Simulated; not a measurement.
SO2 on a (100) slab of ZnS (P6_3mc (No. 186)), 4 planes, outer planes ZnS (top) and ZnS (bottom), 1 a cell of 47.3 Å², relaxed and still whole (its atoms last):

```
CELL_PARAMETERS angstrom
7.58789 0.00000 0.00000
0.00000 6.23549 0.00000
0.00000 0.00000 24.71157
ATOMIC_POSITIONS crystal
Zn 0.50000 0.99439 0.32374
Zn 0.00000 0.99439 0.32374
S 0.50000 0.62061 0.32374
S 0.00000 0.62061 0.32374
Zn 0.75000 0.49439 0.36806
Zn 0.25000 0.49439 0.36806
S 0.75000 0.12061 0.36806
S 0.25000 0.12061 0.36806
Zn 0.75610 0.98686 0.45984
Zn 0.24073 0.98845 0.45975
S 0.74857 0.61231 0.45841
S 0.25265 0.61326 0.45935
Zn 0.00033 0.44449 0.48321
Zn 0.50077 0.46933 0.49938
S 0.99811 0.10152 0.50712
S 0.49861 0.10156 0.50305
O 0.26454 0.84402 0.59434
S 0.45632 0.85083 0.59105
O 0.53886 0.64868 0.57001
```

All numbers below come from an electronic-structure code, DFT PBE+D3(BJ), scalar-relativistic, plane waves, PAW. Cutoff 420 eV; k points 2×3×1 on the computed 19-atom cell (Γ-centred); Gaussian smearing, width 0.05 eV; no spin polarisation. The cell repeats along c with a dipole correction in the vacuum.

It binds with 0.78 eV a molecule against the clean slab and the free molecule (no zero-point or thermal terms); its shortest contact is O–Zn 2.09 Å. Take first-order desorption with no barrier to adsorption, no reaction on the face and an assumed prefactor of 10^13 s⁻¹.

Question: How long does a molecule stay at 573 K?

Answer: τ = ν⁻¹·exp(E/k_BT) with k_BT = 0.0494 eV: E/k_BT = 15.8, so τ ≈ 7×10^-7 s. At about one hit a site a second (10⁻⁶ mbar) the coverage is near τ × 1 s⁻¹, so a layer needs roughly 1×10^0 mbar.

Question: Where does its peak lie in a desorption experiment heated at 5 K/s?

Answer: The peak obeys E/(k_B·T_p²) = (ν/β)·exp(−E/k_BT_p). Solving gives T_p ≈ 296 K (E/k_BT_p = 30.6). An error of 0.1 eV in E moves it by about 38 K, and larger molecules have larger prefactors, which lowers it.

Question: Is this physisorption or chemisorption?

Answer: The tightest contact, O–Zn 2.09 Å, is 1.11 times the sum of covalent radii, and deformation and lateral interaction add up to +0.37 eV. This is chemisorption.

The clean reference is an ideal cut relaxed in this small cell. Real faces with dangling bonds reconstruct or are passivated, and a lower clean face would weaken the binding, shorten τ and lower T_p.

The molecule may also break up before it leaves, which wasn't tried.

Wall times, where recorded: PBE+D3(BJ) single point (3 runs, 3 to 19 atoms), 2.7 to 15 s each; PBE+D3(BJ) cell relaxation (4 atoms), 30 s; PBE+D3(BJ) relaxation (4 runs, 16 to 19 atoms), 79 s to 13 min each. They ran on 4 threads of Intel Xeon Platinum 8488C (Sapphire Rapids) or Intel Xeon at 2.7 GHz. Launch command of the longest: `dft run input.yaml --threads 4 --pin off --max-ram 12288MiB --backend cpu --events-out ev --progress --plain --runs-dir out`. Each time covers all that its run computed. The hosts were shared with other jobs. The program was a development build.
